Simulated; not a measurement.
# SiO₂: a line through a two-coordinate scan, part 2 of 2

One line of a two-coordinate grid on SiO₂ (P3_221, No. 154; 9 atoms in the cell): equal normal strain along x and y is varied, at engineering shear strain xy = −20 %.

DFT LDA+D3(BJ), scalar-relativistic, plane waves, PAW.

**8. The run at (−20 %, 10 %)**

File input.yaml:

```yaml
crystal:
  lattice:
    - [5.2340292885, -0.4758208444, 0.0]
    - [-3.0290875831, 4.7707127502, 0.0]
    - [0.0, 0.0, 5.2868446227]
  atoms:
    - { symbol: Si, position: [0.4558721286, 0.0, 0.6666666667] }
    - { symbol: Si, position: [0.0, 0.4558721286, 0.3333333333] }
    - { symbol: Si, position: [0.5441278714, 0.5441278714, 0.0] }
    - { symbol: O, position: [0.2899859244, 0.4056139689, 0.2317931497] }
    - { symbol: O, position: [0.5943860311, 0.8843719556, 0.8984598164] }
    - { symbol: O, position: [0.1156280444, 0.7100140756, 0.565126483] }
    - { symbol: O, position: [0.4056139689, 0.2899859244, 0.7682068503] }
    - { symbol: O, position: [0.8843719556, 0.5943860311, 0.1015401836] }
    - { symbol: O, position: [0.7100140756, 0.1156280444, 0.434873517] }
basis:
  ecutwfc: 520.0
kpoints:
  mp_grid: { grid: [6, 6, 4] }
hamiltonian:
  xc: lda
  pseudopotentials: { kind: paw, paw: { folder: soft_1 } }
  dispersion: d3bj
scf:
  occupations: { method: gaussian, width: 0.05 }
output:
  forces: true
  stress: true
  eigenvalues: true
  write_density: true
  write_potential: true
  elf: true
  volumetric_format: npy
```

Started as:

```
> dft run input.yaml --threads 2 --pin off --max-ram 4096MiB --backend cpu --events-out ev --progress --plain --runs-dir out
```

The program printed:

```text
Warning: <dir> the record states the generating functional pbe (its physics header spells it `PBE`), which answers neither for hamiltonian.xc's functional nor for the lda family's — results may be inconsistent (PPs are generated against a specific XC)
Warning: <dir> the record states the generating functional pbe (its physics header spells it `PBE`), which answers neither for hamiltonian.xc's functional nor for the lda family's — results may be inconsistent (PPs are generated against a specific XC)
Warning: the engine holds no damping parameters fitted to this dispersion correction and functional, so the run takes those fitted to pbe (hamiltonian.dispersion, under Limitations)
Warning: RAYON_NUM_THREADS=2 ignored (pool sized by the plan → 2); use --threads N
Engine: dft, aarch64-unknown-linux-gnu
Pseudopotentials: kind: paw
Pseudopotential: Si, paw, valence charge 4, recommended cutoff 420 eV (normal), <dir>
Pseudopotential: O, paw, valence charge 6, recommended cutoff 420 eV (normal), <dir>
Functional definition: SPW92
  exchange = slater_x
  correlation = pw_c
Crystal: 9 atoms, lattice volume = 124.393 Å³
Basis set: ecut = 520 eV, 3355 PW (Γ)
Bands: 33, of which v1, the nominal top of the filled ones, is band 24 counted from 1 (23 counted from 0)
Symmetry: 1 space group operations
Space group: P1 (ITA 1), of the structure as read, at distance tolerance 5.0e-5 Å
k-points: 76 of 144 (time reversal used)
Non-local potential: Si, projectors of the file, l = 0: 2, l = 1: 2, l = 2: 1
Non-local potential: O, projectors of the file, l = 0: 2, l = 1: 2, l = 2: 1
PAW form: soft (Blöchl's): semilocal exchange-correlation on the pseudo side does not see the compensation charge
PAW frozen core: Si, regenerated for the run's functional, and the local potential with it (the file was generated under x = pbe(κ = 0.804, μ = 0.2195149727645171), c = pbe(β = 0.06672455060314922))
PAW frozen core: O, regenerated for the run's functional, and the local potential with it (the file was generated under x = pbe(κ = 0.804, μ = 0.2195149727645171), c = pbe(β = 0.06672455060314922))
PAW one-centre angular grid: Si, 110 points (default); XC on 64 Gauss nodes
PAW one-centre angular grid: O, 110 points (default); XC on 64 Gauss nodes
Initial density: superposition of atomic densities (chi_scale 0.1, normalization cell, long waves kept (reshape's long-wave potential 0.03 eV rms))
Initial wavefunctions: pseudopotential atomic-orbital guess
Functional: x = slater, c = lda
SCF iter   1: F=—  HF=-5169.727293 eV  |F-HF|=—  |Δ(HF+E_count)|=         —  Δρ=1.06e-1  dr2=1.34e1  ethr=3.10e-3  ⟨swp⟩=6.2  Hψ=12525  notcnv=0  defer=37
preconditioner: auto → Resta (q_TF=auto, 2.328 Å⁻¹)  ε∞=3.1  [insulator: Δε(μ)=4.903 eV  Ē_g=15.876 eV  σ=0.050 eV  W_gap=1.00  n_scr=22 (ndim 8)  ℏωp=23.1 eV  f_vac=0.028  D(μ)=0.00/eV (n_scr^D=0)  ε∞_Penn≈3.1]
SCF iter   2: F=—  HF=-5166.251144 eV  |F-HF|=—  |Δ(HF+E_count)|=    3.48e0  Δρ=4.34e-2  dr2=8.95e-1  ethr=3.10e-3  ⟨swp⟩=3.2  Hψ=5787  notcnv=0  defer=268
SCF iter   3: F=—  HF=-5166.069399 eV  |F-HF|=—  |Δ(HF+E_count)|=   1.82e-1  Δρ=1.94e-2  dr2=2.71e-1  ethr=1.86e-3  ⟨swp⟩=3.0  Hψ=4229  notcnv=0  defer=266
SCF iter   4: F=—  HF=-5166.019728 eV  |F-HF|=—  |Δ(HF+E_count)|=   4.97e-2  Δρ=4.31e-3  dr2=1.66e-2  ethr=5.65e-4  ⟨swp⟩=3.0  Hψ=4103  notcnv=0  defer=266
SCF iter   5: F=—  HF=-5166.016772 eV  |F-HF|=—  |Δ(HF+E_count)|=   2.96e-3  Δρ=1.16e-3  dr2=1.25e-3  ethr=3.47e-5  ⟨swp⟩=2.2  Hψ=4443  notcnv=0  defer=267
SCF iter   6: F=—  HF=-5166.017393 eV  |F-HF|=—  |Δ(HF+E_count)|=   6.21e-4  Δρ=3.24e-4  dr2=1.32e-4  ethr=2.60e-6  ⟨swp⟩=2.3  Hψ=4012  notcnv=0  defer=266
SCF iter   7: F=—  HF=-5166.017421 eV  |F-HF|=—  |Δ(HF+E_count)|=   2.89e-5  Δρ=1.69e-4  dr2=3.16e-5  ethr=2.74e-7  ⟨swp⟩=2.0  Hψ=3755  notcnv=0  defer=266
SCF iter   8: F=—  HF=-5166.017393 eV  |F-HF|=—  |Δ(HF+E_count)|=   2.86e-5  Δρ=4.01e-5  dr2=2.60e-6  ethr=6.58e-8  ⟨swp⟩=2.0  Hψ=3564  notcnv=0  defer=266
SCF iter   9: F=—  HF=-5166.017394 eV  |F-HF|=—  |Δ(HF+E_count)|=   7.72e-7  Δρ=7.95e-6  dr2=1.19e-7  ethr=5.42e-9  ⟨swp⟩=2.2  Hψ=3738  notcnv=0  defer=266
SCF iter  10: F=-5166.017394 eV  HF=-5166.017394 eV  |F-HF|=1.01e-9  |Δ(HF+E_count)|=   6.85e-8  Δρ=2.34e-6  dr2=7.26e-9  ethr=2.08e-10  ⟨swp⟩=19.8  Hψ=21624  notcnv=0
SCF 1 converged in 10 iterations: F = -5166.017394 eV  dr2 = 7.26e-9
SCF converged after 10 iterations
Free energy (F): -5166.017394 eV
Harris-Foulkes:  -5166.017394 eV  (|F-HF|=1.01e-9)
Internal energy: -5166.017394 eV  (E = F + TS)
E sigma→0 (E₀):  -5166.017394 eV
Fermi energy:    3.570209 eV
--- Per-component energies (eV) ---
  E_band       = -234.384205
  E_kinetic    = 1129.924519
  E_local      = -2874.153816  (includes V_loc(G=0)·N_el)
  E_nonlocal   = 388.608062
  E_hartree    = 1038.202188
  E_xc         = -584.611184
  E_vxc        = -680.448219  (∫ρ·V_xc dr)
  E_paw        = -2366.789473  (= ΣΔE_a)
  E_vpaw       = -274.720436  (= ΣTr[D̂ρ^β])
  E_aug_tail   = 0.001319  (compensation charges beyond the density's cutoff)
  E_ewald      = -1896.869049
  E_disp       = -1.164481  (pairwise vdW)
  E_core_change = 0.834521  (= ΣΔE_core)
  E_smearing   = -0.000000  (= −TS)
  E_closure    = 0.000000  (closes the sum)
  Σ components = -5166.017394   (vs F -5166.017394, Δ=0.00e0)
--- Forces (eV/Å), atoms counted from 1 ---
  atom   1  Si     0.19195749     0.77427447     2.97044571
  atom   2  Si     0.27846539     0.88803533    -1.45357580
  atom   3  Si     0.75570434     0.85862879    -1.41215116
  atom   4  O     -3.36487842     1.36401727     0.79023445
  atom   5  O     -0.10320461    -1.74846989    -0.63796052
  atom   6  O      0.45542558    -1.27193455    -1.26161742
  atom   7  O      2.16306657    -1.70832743    -0.10931606
  atom   8  O     -0.19809848    -1.10761213     1.18286412
  atom   9  O     -0.17842218     1.95138217    -0.06892678
  max |Σ_I F_I| component: 1.57e-5 eV/Å
--- Stress (GPa, compression-positive) ---
      -29.168458      17.620538      -3.110678
       17.620538     -28.959507      -0.224931
       -3.110678      -0.224931     -15.898277
  P = ⅓ Tr σ = -24.6754 GPa (-246.754 kbar)
--- Band table (eV; the first three rows and the last of 76) ---
  k-point 0: bands = ["-17.2796", "-15.9236", "-15.7859", "-14.9518", "-14.7547", "-14.3137", "-6.7170", "-5.6465", "-4.0163", "-3.4741", "-3.2323", "-2.7430", "-1.4768", "-1.0205", "-0.8665", "-0.7783", "-0.0170", "0.0875", "0.2538", "0.7082", "0.8455", "1.0395", "1.5484", "1.6303", "5.3812", "8.6753", "9.3236", "9.6726", "10.3275", "10.9709", "11.2171", "11.4279", "11.7093"]
  k-point 1: bands = ["-17.2229", "-16.0429", "-15.7750", "-14.9924", "-14.6612", "-14.3150", "-7.0170", "-5.1158", "-4.0424", "-3.6412", "-3.2982", "-2.6199", "-1.5871", "-0.9711", "-0.7477", "-0.6595", "-0.0768", "0.0354", "0.2526", "0.5488", "0.7010", "0.9863", "1.5992", "1.6364", "5.9322", "8.2526", "9.1903", "10.0344", "10.2289", "10.7646", "10.9744", "11.3934", "11.7927"]
  k-point 2: bands = ["-17.1562", "-16.1644", "-15.7668", "-15.0146", "-14.5870", "-14.3205", "-7.2111", "-4.5581", "-4.0677", "-3.8948", "-3.3905", "-2.5212", "-1.5959", "-0.9076", "-0.7301", "-0.5755", "-0.1271", "-0.0797", "0.1023", "0.3999", "0.8033", "1.1506", "1.4326", "1.6358", "6.7405", "7.5353", "9.3985", "9.9402", "10.2509", "10.5316", "10.8511", "11.3153", "11.6708"]
  k-point 75: bands = ["-17.1219", "-15.9403", "-15.7660", "-15.2959", "-14.5849", "-14.4308", "-6.6381", "-5.0180", "-3.9907", "-3.8149", "-3.0947", "-2.8939", "-1.5317", "-1.4495", "-0.6102", "-0.5007", "-0.3736", "0.0198", "0.2568", "0.7192", "0.9664", "0.9922", "1.2128", "1.5922", "7.6449", "8.1703", "9.1102", "9.5818", "9.8142", "10.3016", "10.8090", "11.1804", "11.5322"]
```

Run time: 47 s. Hardware: 2 threads of Arm Neoverse N1, shared host; peak memory 0.56 GiB.

Density in a lattice plane of the grid's cell (edges 5.26 and 5.29 Å, at 0.000 of the third edge), which holds Si.

Values in e/Å³, 12 rows by 12 columns:
```
0.02 0.02 0.04 0.05 0.07 0.11 0.33 1.16 2.51 1.29 0.28 0.05
0.02 0.03 0.07 0.12 0.16 0.22 0.46 1.06 1.72 0.92 0.22 0.05
0.02 0.04 0.09 0.18 0.25 0.20 0.32 0.58 0.55 0.28 0.09 0.03
0.01 0.03 0.08 0.19 0.25 0.14 0.15 0.31 0.25 0.11 0.04 0.01
0.01 0.02 0.06 0.16 0.27 0.22 0.37 0.65 0.48 0.18 0.05 0.01
0.01 0.01 0.04 0.10 0.18 0.29 0.69 1.53 1.54 0.50 0.10 0.02
0.01 0.01 0.02 0.04 0.08 0.17 0.59 1.91 2.25 0.66 0.12 0.02
0.01 0.01 0.01 0.02 0.03 0.07 0.25 0.70 0.80 0.31 0.07 0.02
0.01 0.01 0.01 0.01 0.01 0.03 0.07 0.14 0.15 0.08 0.03 0.01
0.01 0.01 0.01 0.01 0.01 0.01 0.03 0.05 0.06 0.04 0.02 0.01
0.01 0.01 0.01 0.01 0.01 0.02 0.05 0.12 0.18 0.12 0.05 0.02
0.01 0.01 0.02 0.02 0.02 0.05 0.15 0.49 0.90 0.53 0.15 0.04
```
Columns run along the first of these edges and rows up along the second, over one cell in 12 and 12 even steps from the bottom left corner. Atoms in the plane (fractional): Si at (0.46, 0.67).

ELF in the same plane.

Ten even steps from '0' (0.00) to '9' (0.87):
```
000000000013579999997410
000011111124688999998510
000112222234788999997410
000122333323688899876310
000112233212367776653100
000011222123223432110000
000001122123222221000000
000001222112346653210000
000001233213588887642100
000001222224789999875200
000001111124799999986300
000000000124799999985200
000000000014789999874100
000000000013578988641000
000000000001234543210000
000000000000000000000000
000000000000000000000000
000000000000112333321000
000000000001356788753100
000000000012578999986300
```
Columns run along the first of these edges and rows up along the second, over one cell in 24 and 20 even steps from the bottom left corner. Atoms in the plane (fractional): Si at (0.46, 0.67).

Both are smooth fields of the valence electrons: close to the nuclei they are not physical.

Maxima of ELF outside the ion cores: 0.87 beside O, off the lines to its neighbours, 0.6 Å from O; 0.85 on the O–Si line, 0.8 Å from O.

Energy on the map's scale: 399 meV/atom.

**9. The run at (−20 %, 15 %)**

input.yaml: that of step 8 with these lines changed.

```diff
@@ -2,4 +2,4 @@
   lattice:
-    - [5.2340292885, -0.4758208444, 0.0]
-    - [-3.0290875831, 4.7707127502, 0.0]
+    - [5.4719397107, -0.4758208444, 0.0]
+    - [-3.1480427942, 4.9767492197, 0.0]
     - [0.0, 0.0, 5.2868446227]
@@ -29,5 +29 @@
   eigenvalues: true
-  write_density: true
-  write_potential: true
-  elf: true
-  volumetric_format: npy
```

Started as:

```
> dft run input.yaml --threads 2 --pin off --max-ram 4096MiB --backend cpu --events-out ev --progress --plain --runs-dir out
```

The program printed, shortened:

```text
Warning: <dir> the record states the generating functional pbe (its physics header spells it `PBE`), which answers neither for hamiltonian.xc's functional nor for the lda family's — results may be inconsistent (PPs are generated against a specific XC)
[...]
Warning: the engine holds no damping parameters fitted to this dispersion correction and functional, so the run takes those fitted to pbe (hamiltonian.dispersion, under Limitations)
Warning: RAYON_NUM_THREADS=2 ignored (pool sized by the plan → 2); use --threads N
[...]
[... 4 set-up lines as earlier in the session ...]
[...]
Crystal: 9 atoms, lattice volume = 136.055 Å³
Basis set: ecut = 520 eV, 3655 PW (Γ)
Bands: 33, of which v1, the nominal top of the filled ones, is band 24 counted from 1 (23 counted from 0)
[... 1 set-up line as earlier in the session ...]
Space group: P1 (ITA 1), of the structure as read, at distance tolerance 5.1e-5 Å
k-points: 76 of 144 (time reversal used)
[...]
SCF iter   1: F=—  HF=-5167.113013 eV  |F-HF|=—  |Δ(HF+E_count)|=         —  Δρ=9.55e-2  dr2=1.26e1  ethr=3.10e-3  ⟨swp⟩=6.6  Hψ=12819  notcnv=0  defer=86
[...]
SCF iter  11: F=-5163.703644 eV  HF=-5163.703644 eV  |F-HF|=4.07e-10  |Δ(HF+E_count)|=   2.37e-8  Δρ=2.22e-6  dr2=7.51e-9  ethr=2.08e-10  ⟨swp⟩=5.0  Hψ=8634  notcnv=0
[...]
SCF converged after 11 iterations
Free energy (F): -5163.703644 eV
[...]
E sigma→0 (E₀):  -5163.703644 eV
Fermi energy:    2.473877 eV
[...]
--- Forces (eV/Å), atoms counted from 1 ---
  atom   1  Si     0.31201187    -0.34234067     1.94280131
  atom   2  Si    -0.20741002     0.53861390    -0.93137070
  atom   3  Si     0.78438816     0.07677830    -0.94885516
  atom   4  O     -3.17297330     1.71701325     0.24945169
  atom   5  O     -0.38930412    -1.80153211    -0.82555546
  atom   6  O      1.56744926    -0.36080442    -1.07624870
  atom   7  O      2.22563127    -1.25055528     0.31903388
  atom   8  O     -0.79033906    -1.41539053     1.13910482
[...]
--- Stress (GPa, compression-positive) ---
      -36.342908      13.872539      -2.172451
       13.872539     -36.573168      -0.227059
       -2.172451      -0.227059     -19.782157
  P = ⅓ Tr σ = -30.8994 GPa (-308.994 kbar)
--- Band table (eV; the first three rows and the last of 76) ---
[...]
```

Run time: 42 s. Hardware: 2 threads of Arm Neoverse N1, shared host; peak memory 0.58 GiB.

Energy on the map's scale: 656 meV/atom.

**10. The line in numbers**

The summary covers parts 1 to 2.

| equal normal strain along x and y (%) | step | energy (meV/atom) | slope (meV/atom per %) | pressure (GPa) | band gap on the k-mesh (eV) | largest force on an atom (eV/Å) |
| --- | --- | --- | --- | --- | --- | --- |
| −15 | 3 | 1623 | −208 | 147 | 7.32 | 30.6 |
| −10 | 4 | 812 | −121 | 79 | 6.83 | 19.8 |
| −5 | 5 | 374 | −58 | 34 | 6.20 | 12.6 |
| 0 | 6 | 207 | −12 | 5 | 5.44 | 8.1 |
| 5 | 7 | 235 | 21 | −13 | 4.55 | 5.0 |
| 10 | 8 | 399 | 43 | −25 | 3.62 | 3.7 |
| 15 | 9 | 656 | 58 | −31 | 2.73 | 3.6 |

Energies count from the relaxed crystal. Slopes come from the forces (and the stress, where the cell changes), not from differences of energies.

In words: The lowest point computed on the line is at 0 %, 207 meV/atom from the zero. A fit to energies and slopes at the lowest point and its two neighbours puts the minimum at 1.6 %, with a curvature of about 6.9 meV/atom per %². Divided by the reference volume, that is a stiffness of about 960 GPa for this pattern of strain, with the ions clamped. The highest point computed, at −15 %, lies 1416 meV/atom above the lowest. This is one cut through a surface in two coordinates; the map's lowest point lies off it. Where forces pass 15 eV/Å atoms stand far too close, the PAW spheres overlap strongly and those numbers are rough.

These are semilocal Kohn-Sham gaps, which aren't the measured quantity. Such gaps usually fall short of the measured ones.
